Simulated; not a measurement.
# GaAs (F-43m), bands, slopes and optics on a fine k mesh: input and output

Method: r²SCAN, all-electron LAPW, scalar-relativistic.

Cell and atoms were relaxed beforehand by PAW with this functional.

Launched as:

```sh
dft run input.yaml --threads 1 --pin off --max-ram 3072MiB --backend cpu --events-out ev --progress --plain --runs-dir out
```

input.yaml:

```yaml
crystal:
  lattice:
    - [0.0, 2.83335705672, 2.83335705672]
    - [2.83335705672, 0.0, 2.83335705672]
    - [2.83335705672, 2.83335705672, 0.0]
  atoms:
    - { symbol: Ga, position: [0.0, 0.0, 0.0] }
    - { symbol: As, position: [0.75, 0.75, 0.75] }
kpoints:
  mp_grid: { grid: [8, 8, 8] }
scf:
  occupations: { method: fixed }
hamiltonian:
  xc: r2scan
  pseudopotentials: { kind: all_electron, lapw: { basis_error: 0.001 } }
output:
  forces: true
  stress: true
  eigenvalues: true
  eigenstates:
    nscf_kmesh: { grid: [12, 12, 12] }
    de_dk: true
    e_range: [-9, 10.96032120017]
  optics:
    e_range: [0, 30]
    de: 0.2
    sigma: 0.2
    bands: { spectra_wanted_up_to: 30 }
    nscf_kmesh: { grid: [12, 12, 12] }
checkpoint:
  write: ck
  write_wavefunctions: false
```

The program printed:

```
Warning: RAYON_NUM_THREADS=1 ignored (pool sized by the plan → 1); use --threads N
LAPW: plane waves up to 9.079 Å⁻¹, error target 1.0e-3 eV per atom; small_component_spin mean_spin; Ga in spheres of 1.237 Å, 21 of its electrons in bands, Dirac shells []; As in spheres of 1.217 Å, 23 of its electrons in bands, ...
Engine: dft, aarch64-unknown-linux-gnu
Pseudopotentials: kind: all_electron
Pseudopotential: Ga, LAPW, valence charge 21, lapw/all_electron/scalar/gaussian/Ga, Koelling and Harmon's equation, gaussian nucleus
Pseudopotential: As, LAPW, valence charge 23, lapw/all_electron/scalar/gaussian/As, Koelling and Harmon's equation, gaussian nucleus
Functional definition: r2SCAN
  parameter k0 = 0.174
  parameter k1 = 0.065
  parameter a1 = 4.9479
  exchange = r2scan_x(k0 = k0, k1 = k1, a1 = a1)
  correlation = r2scan_c
davidson cushion auto → on  (no smearing: the cushion is to keep the highest requested band from converging to the state above it; pin scf.eigensolver.cushion to override)
Crystal: 2 atoms, lattice volume = 45.492 Å³
Basis set: ecut = 314.0577778429503 eV, 561 PW (Γ), exchange–correlation at level 3
Bands: 27, of which v1, the nominal top of the filled ones, is band 22 counted from 1 (21 counted from 0)
Symmetry: 24 space group operations
Space group: F-43m (ITA 216), of the structure as read, at distance tolerance 3.6e-5 Å
k-points: 29 of 512 (time reversal used)
Non-local potential: Ga, projectors of the file, none
Non-local potential: As, projectors of the file, none
Initial density: superposition of atomic densities (chi_scale 0.1, normalization cell, long waves kept (reshape's long-wave potential 0.00 eV rms))
Initial wavefunctions: plane waves of lowest kinetic energy (no species holds an atomic orbital)
Functional: x = r2scan, c = r2scan; τ floored in thin density (d = 2e-4 eV/Å³)
iter 1 solved again at ethr=1.38e-3 eV; its pass at ethr=1.00e-1 eV (dr2=6.07e-1 eV) is discarded
[... 5 lines left out ...]
SCF iter   4: F=—  HF=-114444.310905 eV  |F-HF|=—  |Δ(HF+E_count)|=         —  Δρ=1.14e-3  dr2=3.62e-4  dr2_τ=4.21e-3  ethr=8.22e-7  ⟨swp⟩=2.0  Hψ=4143  notcnv=0
the basis was enlarged: its passes take 749.4 KiB over the memory plan, 1 of 1 planned eigensolver slots
SCF iter   5: F=—  HF=-114444.311101 eV  |F-HF|=—  |Δ(HF+E_count)|=   1.96e-4  Δρ=2.68e-4  dr2=2.23e-5  dr2_τ=2.53e-4  ethr=8.22e-7  ⟨swp⟩=3.0  Hψ=2539  notcnv=0
SCF iter   6: F=—  HF=-114444.311134 eV  |F-HF|=—  |Δ(HF+E_count)|=   3.31e-5  Δρ=8.51e-5  dr2=2.65e-6  dr2_τ=4.34e-6  ethr=5.07e-8  ⟨swp⟩=3.0  Hψ=2580  notcnv=0
SCF iter   7: F=—  HF=-114444.311141 eV  |F-HF|=—  |Δ(HF+E_count)|=   6.21e-6  Δρ=1.02e-5  dr2=3.04e-8  dr2_τ=6.92e-8  ethr=6.02e-9  ⟨swp⟩=3.0  Hψ=2581  notcnv=0
SCF iter   8: F=—  HF=-114444.311141 eV  |F-HF|=—  |Δ(HF+E_count)|=   1.72e-7  Δρ=1.09e-6  dr2=5.13e-10  dr2_τ=3.02e-11  ethr=6.90e-11  ⟨swp⟩=3.3  Hψ=2690  notcnv=0
SCF iter   9: F=—  HF=-114444.311141 eV  |F-HF|=—  |Δ(HF+E_count)|=   1.63e-9  Δρ=1.33e-7  dr2=7.72e-12  dr2_τ=1.25e-11  ethr=3.58e-12 (applied; sched 1.16e-12)  ⟨swp⟩=3.0  Hψ=2581  notcnv=0
SCF iter  10: F=-114444.311141 eV  HF=-114444.311141 eV  |F-HF|=1.46e-11  |Δ(HF+E_count)|=  7.28e-11  Δρ=1.36e-8  dr2=1.10e-13  dr2_τ=5.65e-13  ethr=3.21e-12 (applied; sched 1.00e-12)  ⟨swp⟩=2.0  Hψ=2320  notcnv=0
SCF 1 converged in 10 iterations: F = -114444.311141 eV  dr2 = 1.10e-13
NSCF: frozen V_eff on 72 k-points
the basis was enlarged: its passes take 1.9 MiB over the memory plan, 1 of 1 planned eigensolver slots
NSCF: frozen V_eff on 1 k-points
NSCF: frozen V_eff on 72 k-points
SCF converged after 10 iterations
Free energy (F): -114444.311141 eV
Harris-Foulkes:  -114444.311141 eV  (|F-HF|=1.46e-11)
Internal energy: -114444.311141 eV  (E = F + TS)
E sigma→0 (E₀):  -114444.311141 eV
Fermi energy:    9.000711 eV
--- Per-component energies (eV) ---
  E_band       = -2205.788935
  E_kinetic    = 116852.102269
  E_xc         = -4364.379124
  E_electrostatic = -226932.034285  (all electrons and nuclei)
  E_smearing   = -0.000000  (= −TS)
  E_closure    = 0.000000  (closes the sum)
  Σ components = -114444.311141   (vs F -114444.311141, Δ=0.00e0)
  Basis errors (estimates in eV, not in F): energy 4.8e-4 per atom: plane waves 4.4e-4 (2.6e-4 summed), levels above the bands 0.0e0, relativity 8.0e-8, radial functions 4.7e-5, core shells 1.1e-11; eigenvalues (radial functions ...
--- Forces (eV/Å), atoms counted from 1 ---
  atom   1  Ga     0.00000000    -0.00000000     0.00000000
  atom   2  As    -0.00000000     0.00000000     0.00000000
  max |Σ_I F_I| component: 1.16e-17 eV/Å
--- Stress (GPa, compression-positive) ---
        0.035676       0.000000      -0.000000
        0.000000       0.035676       0.000000
       -0.000000       0.000000       0.035676
  P = ⅓ Tr σ = 0.0357 GPa (0.357 kbar)
--- Fermi surface from the table of eigenstates not read: on its mesh, or on one of the eight of every second point, the electrons fill whole bands (an insulator's do; a metal wants a denser output.eigenstates.nscf_kmesh) ---
```

The calculation finished and met its thresholds.

Head of optics.tsv:

```
# E[eV]	eps2_xx	eps2_yy	eps2_zz	eps2_xy	eps2_xz	eps2_yz	eps1_xx	eps1_yy	eps1_zz	eps1_xy	eps1_xz	eps1_yz	loss_summed_bands_xx	loss_summed_bands_yy	loss_summed_bands_zz
# format = dft-optics/6
# eps_inf(xx yy zz) = 12.295759 12.295759 12.295759
# eps_inf_bands = summed_not_served
# eps_inf_summed_bands(xx yy zz) = 12.295759 12.295759 12.295759
# k_sum = mesh_points (the levels between the k-points could not be solved for (on LAPW and under a meta-GGA on two components they never are), or show one that a k-point
# eps_inf_relative_error = 0.0782
# f_sum_n_eff(xx yy zz) = 13.821346 13.821346 13.821346 of n_electrons = 44.000000
# loss_f_sum_n_eff(xx yy zz) = 13.821346 13.821346 13.821346
# perfect_screening_sum(xx yy zz) = 0.918671 0.918671 0.918671
# perfect_screening_sum_on_rows(xx yy zz) = 0.918699 0.918699 0.918699
# n_bands = 65
# n_bands_set_by = photon_energy
# valid_up_to_ev = 44.708821
# least_direct_gap_ev = 9.634394e-1 at k(fractional) = 0.000000 0.000000 0.000000, k_point = 0, channel = 0, bands = 21 22 (counted from 0)
# evaluated_top_ev = 244.800000
```

### Optical peaks

Independent-particle optical response of a crystal from Kohn-Sham bands on the fine mesh, no local fields or excitons; Cartesian axes as in the input; highest local maxima between 0.6 eV and the top less 1.5 eV.

| Item | Value |
| --- | --- |
| Fine mesh | 12, 12, 12 |
| Window top | 30 eV |
| Line width | 0.2 eV |
| Further gaussian width | 0.3 eV |
| Highest loss peak energy x | 16.37 eV |
| Highest loss peak height x | 4.117 |
| Highest eps2 peak energy x | 4.478 eV |
| Highest eps2 peak height x | 20.47 |

**Dielectric function**

```
Fine mesh              : 12, 12, 12
Line width             : 0.2 eV
Further gaussian width : 0.3 eV
```

| photon energy (eV) | dielectric real xx | dielectric imag xx |
| --- | --- | --- |
| 1.2 | 13.07 | 1.301 |
| 2.4 | 15.97 | 8.343 |
| 3.6 | 12.2 | 11.31 |
| 4.8 | 0.14 | 19.09 |
| 6 | -5.323 | 8.366 |
| 7.2 | -5.324 | 5.109 |
| 8.4 | -2.927 | 2.402 |
| 9.6 | -2.274 | 1.84 |
| 10.8 | -1.475 | 1.105 |
| 12 | -1.091 | 0.679 |
| 13.2 | -0.657 | 0.463 |
| 14.4 | -0.358 | 0.38 |
| 15.6 | -0.118 | 0.282 |
| 16.8 | 0.093 | 0.237 |
| 18 | 0.192 | 0.241 |
| 19.2 | 0.331 | 0.196 |
| 20.4 | 0.369 | 0.215 |
| 21.6 | 0.416 | 0.182 |
| 22.8 | 0.505 | 0.148 |
| 24 | 0.536 | 0.111 |
| 25.2 | 0.596 | 0.108 |
| 26.4 | 0.643 | 0.096 |
| 27.6 | 0.701 | 0.103 |
| 28.8 | 0.715 | 0.125 |
| 30 | 0.702 | 0.097 |

**Optical constants**

Normal incidence from vacuum, light polarised along x.

| Quantity | Value |
| --- | --- |
| Fine mesh | 12, 12, 12 |
| Line width | 0.2 eV |
| Further gaussian width | 0.3 eV |

```csv
photon energy (eV),refractive index,extinction,reflectivity,loss function,absorption (×10⁵ cm⁻¹)
1.2,3.619,0.18,0.3225,0.0075,0.219
2.4,4.122,1.012,0.3952,0.0257,2.462
3.6,3.797,1.49,0.398,0.0409,5.436
4.8,3.101,3.078,0.5282,0.0524,14.97
6,1.515,2.76,0.5654,0.0851,16.79
7.2,1.014,2.52,0.6104,0.0938,18.39
8.4,0.655,1.832,0.57,0.1675,15.6
9.6,0.571,1.612,0.5494,0.2151,15.69
10.8,0.429,1.288,0.5363,0.3253,14.1
12,0.312,1.09,0.5714,0.4114,13.26
13.2,0.271,0.855,0.5384,0.7162,11.43
14.4,0.287,0.664,0.4529,1.394,9.685
15.6,0.307,0.46,0.3609,3.02,7.274
16.8,0.417,0.284,0.2018,3.66,4.843
18,0.5,0.241,0.1336,2.542,4.402
19.2,0.598,0.163,0.073,1.324,3.182
20.4,0.631,0.17,0.0615,1.179,3.52
21.6,0.66,0.138,0.0486,0.8829,3.023
22.8,0.718,0.103,0.0304,0.5352,2.385
24,0.736,0.076,0.0249,0.3705,1.837
25.2,0.775,0.07,0.0175,0.2938,1.776
26.4,0.804,0.06,0.0129,0.2273,1.598
27.6,0.84,0.061,0.0087,0.2041,1.708
28.8,0.849,0.073,0.0083,0.2367,2.142
30,0.84,0.058,0.0086,0.1937,1.76
```

Caveats: no spin-orbit coupling on heavy atoms; semilocal gaps are low, and what follows the gap (onsets, screening, light masses) shifts with it; filled d bands lie too high at this level, so their transitions start too early; spectra summed at the mesh points alone; narrow gap on a mesh point, low-energy response too large.

Time and hardware: 2 min on 1 thread of Arm Neoverse V1, with other jobs on the host, peak memory 0.39 GiB.
